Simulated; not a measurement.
**Calculated O-17 NMR of the central transition for Bi₂MoO₆**

Cell: a Materials Project structure (computed, not necessarily an observed phase), atoms as given.

Space group Cmce (No. 64); a = 5.4466, b = 16.8993, c = 5.4640 Å.

| site | Wyckoff | site symmetry | x | y | z |
| --- | --- | --- | --- | --- | --- |
| Bi | 8f | m.. | 0.5000 | 0.3266 | 0.5247 |
| Mo | 4a | 2/m.. | 0.0000 | 0.0000 | 0.0000 |
| O7 | 8f | m.. | 0.5000 | 0.6097 | 0.0809 |
| O9 | 8e | .2. | 0.7500 | 0.7511 | 0.2500 |
| O10 | 8e | .2. | 0.7500 | 0.9798 | 0.2500 |

One atom of each set is listed; the run and its k-mesh use a cell of 18 atoms with edges of 8.88, 8.88, 5.46 Å.

Computed with an electronic-structure code: DFT, r2SCAN, plane waves and PAW, scalar-relativistic, 500 eV cutoff, Γ-centred 5×5×5 k-points, Fermi–Dirac smearing 0.02 eV.

O-17 has I = 5/2 and Q = -25.58 mb (Pyykkö 2018); at 11.7 T its Larmor frequency is ν₀ = 67.6 MHz. Only the quadrupole interaction is simulated: positions count from each site's isotropic chemical shift, and J coupling is left out, as are shift anisotropy and dipolar coupling, which fast spinning averages.

Question: Give C_Q, η, the quadrupolar product P_Q = |C_Q|(1 + η²/3)^½, the second-order isotropic shift and the breadth of the pattern (fast magic-angle spinning) for each O site.

Answer: 

```json
{"site": "O7", "first shell": "1 Mo at 1.91 Å, 1 Bi at 2.41 Å, angle 130°; also 2 Bi at 2.94 Å", "C_Q (MHz)": "1.51", "η": "0.28", "P_Q (MHz)": "1.53", "δ_QIS (ppm)": "-3.09", "breadth (kHz)": "0.477"}
{"site": "O9", "first shell": "4 Bi at 2.26–2.39 Å", "C_Q (MHz)": "1.67", "η": "0.39", "P_Q (MHz)": "1.71", "δ_QIS (ppm)": "-3.86", "breadth (kHz)": "0.603"}
{"site": "O10", "first shell": "2 Mo at 1.96 Å, angle 160°; also 2 Bi at 3.29 Å", "C_Q (MHz)": "-2.28", "η": "0.96", "P_Q (MHz)": "2.61", "δ_QIS (ppm)": "-8.97", "breadth (kHz)": "1.34"}
```

δ_QIS = −(ν_Q²/30ν₀²)[I(I+1) − 3/4](1 + η²/3) × 10⁶ ppm with ν_Q = 3|C_Q|/[2I(2I−1)]; it falls as 1/B₀² in ppm, and the breadth as 1/B₀ in kHz.

At this cell the r2SCAN pressure is -7 GPa, so with r2SCAN the cell would shrink if it were relaxed. The entry's cell may itself be off. The largest force is 0.8 eV/Å, so the atoms aren't at the calculated equilibrium and relaxing them would move these values. Without spin–orbit coupling the gradients at and beside Bi can be off by some per cent, at some sites by more. With a gap of 0.4 eV on this mesh, the gradients can still move by some per cent as the k-mesh gets denser.

Time and hardware: the run behind this (18 atoms in its input) took 2.3 min (wall time) on one thread of Arm Neoverse V1. Launch command: `dft run input.yaml --threads 1 --pin off --max-ram 2560MiB --backend cpu --events-out ev --progress --plain --runs-dir out`. The host was shared, so the time is rough. The program was a development build.
